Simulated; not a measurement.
# CdO: equation of state with PBE

CdO:

```
CELL_PARAMETERS angstrom
0.00000 -2.34815 -2.34815
-2.34815 0.00000 -2.34815
2.34815 2.34815 -4.69630
ATOMIC_POSITIONS crystal
Cd 0.39189 0.50041 0.54543
Cd 0.10811 0.99959 0.95457
O 0.72993 0.67824 0.78102
O 0.27007 0.32176 0.21898
```

- Program: an electronic-structure code
- Task: equation of state
- Functional: PBE
- Potentials or basis: PseudoDojo standard
- Cutoff: 1388 eV
- Density cutoff: 5551 eV
- k mesh: 9 × 9 × 5
- Occupations: fermi-dirac, width 0.05 eV
- Spin: no spin polarisation

The equilibrium volume is outside the volumes run.

Energy against volume, from the lowest point:
```csv
volume (Å³/atom),energy (meV/atom)
12.170,239.35
12.429,181.56
12.688,131.92
12.947,89.63
13.206,53.97
13.465,24.28
13.724,0.00
```

All runs of the series together: 7.4 min on 2 threads of AMD EPYC 7R13 Processor (Zen 3), on a shared host.
